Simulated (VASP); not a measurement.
# Mg3Sb2 (P-3m1) in VASP: settings compared, part 2 of 2

VASP 6.6.1.

## 4. Relaxation of cell and atoms, PBE

INCAR

```
SYSTEM = Mg3Sb2
ALGO = Fast
EDIFF = 1E-6
EDIFFG = -0.02
ENCUT = 580
GGA = PE
IBRION = 2
ISIF = 3
ISMEAR = -1
LASPH = .TRUE.
LCHARG = .FALSE.
LREAL = .FALSE.
LWAVE = .FALSE.
NELM = 60
NSW = 40
PREC = Accurate
SIGMA = 0.05
```

KPOINTS

```
k-points
0
G
  7 7 4
  0 0 0
```

POSCAR

```
Mg3Sb2
1.0
    4.5820000000      0.0000000000      0.0000000000
   -2.2910000000      3.9681284001      0.0000000000
    0.0000000000      0.0000000000      7.2440000000
Sb Mg
2 3
Direct
    0.6666666667      0.3333333333      0.7650000000
    0.3333333333      0.6666666667      0.2350000000
    0.0000000000      0.0000000000      0.0000000000
    0.6666666667      0.3333333333      0.3700000000
    0.3333333333      0.6666666667      0.6300000000
```

Potentials or basis: VASP PAW PBE potentials, release 64 (Sb, Mg).

The run is started by

```sh
$ cat potpaw_PBE.64/Sb/POTCAR potpaw_PBE.64/Mg/POTCAR > POTCAR
$ mpirun -np 1 vasp_std > vasp.out
```

OUTCAR:

```text
SYSTEM = Mg3Sb2
   EDIFF = 1E-6
   EDIFFG = -0.02
   ENCUT = 580
   GGA = PE
   IBRION = 2
   ISIF = 3
   ISMEAR = -1
   LASPH = .TRUE.
   LREAL = .FALSE.
   NELM = 60
   NSW = 40
   PREC = Accurate

 ion  position               nearest neighbor table
   1  0.667  0.333  0.765-   5 2.82   5 2.82   5 2.82   4 2.86   3 3.15   3 3.15   3 3.15
   2  0.333  0.667  0.235-   4 2.82   4 2.82   4 2.82   5 2.86   3 3.15   3 3.15   3 3.15
   3  0.000  0.000  0.000-   1 3.15   2 3.15   2 3.15   1 3.15   1 3.15   2 3.15
   4  0.667  0.333  0.370-   2 2.82   2 2.82   2 2.82   1 2.86   5 3.25   5 3.25   5 3.25
   5  0.333  0.667  0.630-   1 2.82   1 2.82   1 2.82   2 2.86   4 3.25   4 3.25   4 3.25

  LATTYP: Found a hexagonal cell.
 ALAT       =     4.5820000000
 C/A-ratio  =     1.5809690092

  Lattice vectors:

 A1 = (   4.5820000000,   0.0000000000,   0.0000000000)
 A2 = (  -2.2910000000,   3.9681284001,   0.0000000000)
 A3 = (   0.0000000000,   0.0000000000,   7.2440000000)

Analysis of symmetry for initial positions (statically):
=====================================================================
 Subroutine PRICEL returns:
 Original cell was already a primitive cell.

 Routine SETGRP: Setting up the symmetry group for a
 hexagonal supercell.
[... 369 lines left out ...]

 number of electron      15.9999999 magnetization

 Free energy of the ion-electron system (eV)
  ---------------------------------------------------
  ext. energy  EPLUGINS =         0.00000000
  ---------------------------------------------------
  free energy    TOTEN  =       -14.64387883 eV

  energy without entropy =      -14.64276842  energy(sigma->0) =      -14.64332363

 E-fermi :   4.3980     XC(G=0):  -8.7357

 val. band max:        4.3485200403   @ k =   0.0000   0.0000   0.0000
 cond. band min:       4.5443685875   @ k =   0.0000   0.4286   0.2500
 fundamental gap:      0.1958485472
 Fermi energy:         4.3980111906

 k-point     1 :       0.0000    0.0000    0.0000
  band No.  band energies     occupation
      1      -5.8845      2.00000
      2      -4.6681      2.00000
      3      -0.5183      2.00000
      4       3.2730      2.00000
      5       3.2730      2.00000
      6       3.9624      1.99967
      7       3.9624      1.99967
      8       4.3485      1.45811
      9       5.3604      0.00000
     10       5.5374      0.00000
     11       7.3840      0.00000
     12       7.3840      0.00000
[... 331 lines left out ...]
 k-point    24 :       0.4286   -0.0000    0.5000
  band No.  band energies     occupation
      1      -4.6846      2.00000
      2      -4.6105      2.00000
      3      -0.3950      2.00000
      4      -0.0586      2.00000
      5       2.5528      2.00000
      6       2.6086      2.00000
      7       2.7803      2.00000
      8       2.8201      2.00000
      9       4.7799      0.00096
     10       5.7518      0.00000
     11       6.1722      0.00000
     12       6.6877      0.00000

 [... further k-points ...]

------------------------ aborting loop because EDIFF is reached ----------------------------------------

  FORCE on cell =-STRESS in cart. coord.  units (eV):
  Direction    XX          YY          ZZ          XY          YZ          ZX
  --------------------------------------------------------------------------------------
  -------------------------------------------------------------------------------------
  Total        0.0632503      0.0632503     -0.0921436     -0.0000000      0.0000000      0.0000000
  in kB        0.7616622      0.7616622     -1.1095966     -0.0000000      0.0000000      0.0000000
  external PRESSURE =       0.1379092 kB  Pullay stress =       0.0000000 kB
[... 20 lines left out ...]
  FREE ENERGIE OF THE ION-ELECTRON SYSTEM (eV)
  ---------------------------------------------------
  free  energy   TOTEN  =       -14.6438788348 eV

  energy  without entropy=      -14.6427684197  energy(sigma->0) =      -14.64332363

 reached required accuracy - stopping structural energy minimisation
```

CONTCAR:

```text
Mg3Sb2
   1.00000000000000
     4.5942491091628188    0.0000000000000000   -0.0000000000000000
    -2.2971245545814094    3.9787364398084217    0.0000000000000000
    -0.0000000000000000   -0.0000000000000000    7.2786501437077824
  Sb              Mg
     2     3
Direct
     0.6666666667000030    0.3333333332999970    0.7747004329924104
     0.3333333332999970    0.6666666667000030    0.2252995670075895
     0.0000000000000000    0.0000000000000000    0.0000000000000000
     0.6666666667000030    0.3333333332999970    0.3676226530613924
     0.3333333332999970    0.6666666667000030    0.6323773469386077

  0.00000000E+00  0.00000000E+00  0.00000000E+00
  0.00000000E+00  0.00000000E+00  0.00000000E+00
  0.00000000E+00  0.00000000E+00  0.00000000E+00
  0.00000000E+00  0.00000000E+00  0.00000000E+00
  0.00000000E+00  0.00000000E+00  0.00000000E+00
```

It took 1.9 min on 1 thread of Intel Xeon Platinum 8488C (Sapphire Rapids), shared host; peak memory 0.3 GiB.

What came out:

| Item | Value |
| --- | --- |
| Free energy | -14.6439 eV |
| Relaxed volume | 26.61 Å³/atom |
| Relaxed cell | a = 4.594 Å, b = 4.594 Å, c = 7.279 Å, α = 90.00°, β = 90.00°, γ = 120.00° |
| Space group after relaxing (to 0.05 Å) | P-3m1 (No. 164) |
| Energy gained by relaxing | 7.9 meV/atom |
| Ionic steps | 6 |
| Pressure after relaxing | 0.0 GPa |
| Largest force after relaxing | 0.012 eV/Å |
| Band gap on the k mesh | 0.20 eV, indirect (least direct gap 1.01 eV) |

Forces on the atoms (eV/Å):
```
Sb   0.000  0.000 -0.006
Sb   0.000  0.000  0.006
Mg   0.000  0.000  0.000
Mg   0.000  0.000  0.012
Mg   0.000  0.000 -0.012
```

The path:
```tsv
step	energy change (eV)	largest force (eV/Å)	pressure (GPa)	volume (Å³)
1	0.0000	0.4975	0.95	131.71
2	-0.0266	0.2452	-0.25	134.71
3	-0.0275	0.1935	-0.50	135.41
4	-0.0349	0.1251	-0.25	134.31
5	-0.0384	0.0296	0.14	132.81
6	-0.0396	0.0121	0.01	133.05
```

Final structure:
```cif
data_structure
_symmetry_space_group_name_H-M 'P 1'
_symmetry_Int_Tables_number 1
_cell_length_a 4.5942
_cell_length_b 4.5942
_cell_length_c 7.2787
_cell_angle_alpha 90.000
_cell_angle_beta 90.000
_cell_angle_gamma 120.000
_cell_volume 133.05
loop_
_atom_site_label
_atom_site_type_symbol
_atom_site_fract_x
_atom_site_fract_y
_atom_site_fract_z
_atom_site_occupancy
Sb1 Sb 0.66667 0.33333 0.77470 1
Sb2 Sb 0.33333 0.66667 0.22530 1
Mg1 Mg 0.00000 0.00000 0.00000 1
Mg2 Mg 0.66667 0.33333 0.36762 1
Mg3 Mg 0.33333 0.66667 0.63238 1
```

Levels at points of the mesh, in eV from the valence-band top:
```
           k point  band 6  band 7  band 8  band 9  band 10  band 11
(0.00, 0.00, 0.00)   -0.39   -0.39    0.00    1.01     1.19     3.04
(0.00, 0.00, 0.50)   -0.76   -0.72   -0.72    1.74     1.80     2.69
```

Caveat: spin-orbit coupling is left out, which moves the levels of the heavy elements; an odd mesh through Γ misses points on the zone boundary, where band edges often lie. PBE usually gives volumes a little too large and moduli too small.

## 5. Relaxation of cell and atoms, PBE

INCAR

```
ALGO = Normal ; EDIFF = 1E-7
EDIFFG = -0.02 ; ENCUT = 600
GGA = PE ; IBRION = 2
ISIF = 3 ; ISMEAR = -1
LASPH = True ; LCHARG = False
LREAL = False ; LWAVE = False
NELM = 80 ; NSW = 60
PREC = Accurate ; SIGMA = 0.05
```

KPOINTS

```
k-points
0
Gamma
  7 7 4
```

POSCAR is that of step 4.

Potentials or basis: VASP PAW PBE potentials, release 64 (Sb, Mg_pv).

The run is started by

```sh
$ cat potpaw_PBE.64/Sb/POTCAR potpaw_PBE.64/Mg_pv/POTCAR > POTCAR
$ mpirun -np 1 vasp_std > vasp.out
```

OUTCAR:

```text
EDIFF = 1E-7
   EDIFFG = -0.02
   ENCUT = 600
   GGA = PE
   IBRION = 2
   ISIF = 3
   ISMEAR = -1
   LASPH = True
   LREAL = False
   NELM = 80
   NSW = 60
   PREC = Accurate

 ion  position               nearest neighbor table
   1  0.667  0.333  0.765-   5 2.82   5 2.82   5 2.82   4 2.86   3 3.15   3 3.15   3 3.15
   2  0.333  0.667  0.235-   4 2.82   4 2.82   4 2.82   5 2.86   3 3.15   3 3.15   3 3.15
   3  0.000  0.000  0.000-   1 3.15   2 3.15   2 3.15   1 3.15   1 3.15   2 3.15
   4  0.667  0.333  0.370-   2 2.82   2 2.82   2 2.82   1 2.86
   5  0.333  0.667  0.630-   1 2.82   1 2.82   1 2.82   2 2.86

  LATTYP: Found a hexagonal cell.
 ALAT       =     4.5820000000
 C/A-ratio  =     1.5809690092

  Lattice vectors:

 A1 = (   4.5820000000,   0.0000000000,   0.0000000000)
 A2 = (  -2.2910000000,   3.9681284001,   0.0000000000)
 A3 = (   0.0000000000,   0.0000000000,   7.2440000000)

Analysis of symmetry for initial positions (statically):
=====================================================================
 Subroutine PRICEL returns:
 Original cell was already a primitive cell.

 Routine SETGRP: Setting up the symmetry group for a
 hexagonal supercell.

 Subroutine GETGRP returns: Found 12 space group operations
 (whereof 12 operations were pure point group operations)
 out of a pool of 24 trial point group operations.
[... 178 lines left out ...]
  -------------------------------------------------------------------------------------
  Total        0.4436370      0.4436370      1.0216966      0.0000000      0.0000000      0.0000000
  in kB        5.3965861      5.3965861     12.4283452      0.0000000      0.0000000      0.0000000
  external PRESSURE =       7.7405058 kB  Pullay stress =       0.0000000 kB
[... 182 lines left out ...]
--------------------------------------- Ionic step        6  -------------------------------------------

 number of electron      33.9999983 magnetization

 Free energy of the ion-electron system (eV)
  ---------------------------------------------------
  ext. energy  EPLUGINS =         0.00000000
  ---------------------------------------------------
  free energy    TOTEN  =       -14.63557378 eV

  energy without entropy =      -14.63449952  energy(sigma->0) =      -14.63503665

 E-fermi :   4.2813     XC(G=0):  -8.9124

 val. band max:        4.2293475226   @ k =   0.0000   0.0000   0.0000
 cond. band min:       4.4301009809   @ k =   0.0000   0.4286   0.2500
 fundamental gap:      0.2007534583
 Fermi energy:         4.2812991856

 k-point     1 :       0.0000    0.0000    0.0000
  band No.  band energies     occupation
      1     -39.4960      2.00000
      2     -39.4889      2.00000
      3     -39.4889      2.00000
      4     -38.8351      2.00000
      5     -38.8351      2.00000
      6     -38.8334      2.00000
[... 565 lines left out ...]
     20       6.0567      0.00000
     21       6.5588      0.00000

 [... further k-points ...]

------------------------ aborting loop because EDIFF is reached ----------------------------------------

  FORCE on cell =-STRESS in cart. coord.  units (eV):
  Direction    XX          YY          ZZ          XY          YZ          ZX
  --------------------------------------------------------------------------------------
  -------------------------------------------------------------------------------------
  Total        0.0744361      0.0744361     -0.0741988      0.0000000     -0.0000000     -0.0000000
  in kB        0.9003422      0.9003422     -0.8974719      0.0000000     -0.0000000     -0.0000000
  external PRESSURE =       0.3010708 kB  Pullay stress =       0.0000000 kB
[... 20 lines left out ...]
  FREE ENERGIE OF THE ION-ELECTRON SYSTEM (eV)
  ---------------------------------------------------
  free  energy   TOTEN  =       -14.6355737811 eV

  energy  without entropy=      -14.6344995168  energy(sigma->0) =      -14.63503665

 reached required accuracy - stopping structural energy minimisation
```

OSZICAR:

```text
N       E                     dE             d eps       ncg     rms          rms(c)
DAV:   1     0.262807664995E+03    0.26281E+03   -0.21801E+04  1672   0.161E+03
DAV:   2     0.135573861437E+01   -0.26145E+03   -0.25299E+03  1319   0.384E+02
DAV:   3    -0.147410379448E+02   -0.16097E+02   -0.15776E+02  1399   0.913E+01
DAV:   4    -0.152025002091E+02   -0.46146E+00   -0.46083E+00  1326   0.150E+01
[... 52 lines left out ...]
DAV:   3    -0.146355755530E+02    0.87201E-03   -0.96284E-04  1331   0.229E-01    0.160E-02
DAV:   4    -0.146355753752E+02    0.17785E-06   -0.50785E-05  1296   0.609E-02    0.975E-03
DAV:   5    -0.146355738405E+02    0.15347E-05   -0.27885E-06  1352   0.139E-02    0.391E-03
DAV:   6    -0.146355737196E+02    0.12093E-06   -0.59679E-07  1057   0.610E-03    0.782E-04
DAV:   7    -0.146355737811E+02   -0.61519E-07   -0.46970E-08   698   0.210E-03
   6 F= -.14635574E+02 E0= -.14635037E+02  d E =-.132707E-02
```

CONTCAR:

```text
Mg3Sb2
   1.00000000000000
     4.5882055163669015   -0.0000000000000000   -0.0000000000000000
    -2.2941027581834508    3.9735025349171877    0.0000000000000000
     0.0000000000000000    0.0000000000000000    7.2655799215546075
  Sb              Mg
     2     3
Direct
     0.6666666667000030    0.3333333332999970    0.7750059360943322
     0.3333333332999970    0.6666666667000030    0.2249940639056677
     1.0000000000000000    0.0000000000000000    0.0000000000000000
     0.6666666667000030    0.3333333332999970    0.3676278135565502
     0.3333333332999970    0.6666666667000030    0.6323721864434498

  0.00000000E+00  0.00000000E+00  0.00000000E+00
  0.00000000E+00  0.00000000E+00  0.00000000E+00
  0.00000000E+00  0.00000000E+00  0.00000000E+00
  0.00000000E+00  0.00000000E+00  0.00000000E+00
  0.00000000E+00  0.00000000E+00  0.00000000E+00
```

It took 3.8 min on 1 thread of Intel Xeon Platinum 8488C (Sapphire Rapids), shared host; peak memory 0.36 GiB.

Results:

* Free energy: -14.6356 eV
* Relaxed volume: 26.49 Å³/atom
* Relaxed cell: a = 4.588 Å, b = 4.588 Å, c = 7.266 Å, α = 90.00°, β = 90.00°, γ = 120.00°
* Space group after relaxing (to 0.05 Å): P-3m1 (No. 164)
* Energy gained by relaxing: 7.9 meV/atom
* Ionic steps: 6
* Pressure after relaxing: 0.0 GPa
* Largest force after relaxing: 0.013 eV/Å
* Band gap on the k mesh: 0.20 eV, indirect (least direct gap 1.03 eV)

Forces in eV/Å, atoms in the order of the input:
```
Sb   0.000  0.000 -0.003
Sb   0.000  0.000  0.003
Mg   0.000  0.000  0.000
Mg   0.000  0.000  0.013
Mg   0.000  0.000 -0.013
```

Step by step:
| step | energy change (eV) | largest force (eV/Å) | pressure (GPa) | volume (Å³) |
| --- | --- | --- | --- | --- |
| 1 | 0.0000 | 0.5038 | 0.77 | 131.71 |
| 2 | -0.0251 | 0.2613 | -0.23 | 134.15 |
| 3 | -0.0269 | 0.1833 | -0.56 | 135.03 |
| 4 | -0.0351 | 0.1126 | -0.24 | 133.71 |
| 5 | -0.0380 | 0.0317 | 0.15 | 132.25 |
| 6 | -0.0393 | 0.0132 | 0.03 | 132.46 |

Final structure:
```xyz
5
Lattice="4.5882 0.0000 0.0000 -2.2941 3.9735 0.0000 0.0000 0.0000 7.2656" Properties=species:S:1:pos:R:3 pbc="T T T"
Sb    2.2941    1.3245    5.6309
Sb    0.0000    2.6490    1.6347
Mg    4.5882    0.0000    0.0000
Mg    2.2941    1.3245    2.6710
Mg    0.0000    2.6490    4.5946
```

Caveat: spin-orbit coupling is left out, which moves the levels of the heavy elements; an odd mesh through Γ misses points on the zone boundary, where band edges often lie. Zero-point motion and thermal expansion aren't in these numbers.

## 6. Overview

| task | level | potentials or basis | cell | cutoff (eV) | smearing | gap on the mesh (eV) | pressure (GPa) | relaxed volume (Å³/atom) | largest force (eV/Å) |
| --- | --- | --- | --- | --- | --- | --- | --- | --- | --- |
| relaxation of cell and atoms | BLYP | VASP PAW PBE potentials, release 64 (Sb, Mg) | relaxed | 600 | fermi-dirac 0.05 eV | 0.29 | 0.0 | 27.94 | 0.02 |
| single point | PBE | VASP PAW PBE potentials, release 64 (Sb, Mg) | as given | 520 | gaussian 0.015 eV | 0.34 | 1.0 | - | 0.50 |
| relaxation of cell and atoms | PBE | VASP PAW PBE potentials, release 64 (Sb, Mg) | relaxed | 580 | fermi-dirac 0.05 eV | 0.20 | 0.0 | 26.61 | 0.01 |
| relaxation of cell and atoms | PBE | VASP PAW PBE potentials, release 64 (Sb, Mg_pv) | relaxed | 600 | fermi-dirac 0.05 eV | 0.20 | 0.0 | 26.49 | 0.01 |

Alike in all rows: no spin polarisation; k mesh 7 × 7 × 4.

Caveats: spin-orbit coupling is left out, which moves the levels of the heavy elements; an odd mesh through Γ misses points on the zone boundary, where band edges often lie; the PAW data sets were made with another functional, which shifts forces and pressure a little (some runs).

Total energies depend on the potentials used, so only differences within one code and one set of settings carry meaning.
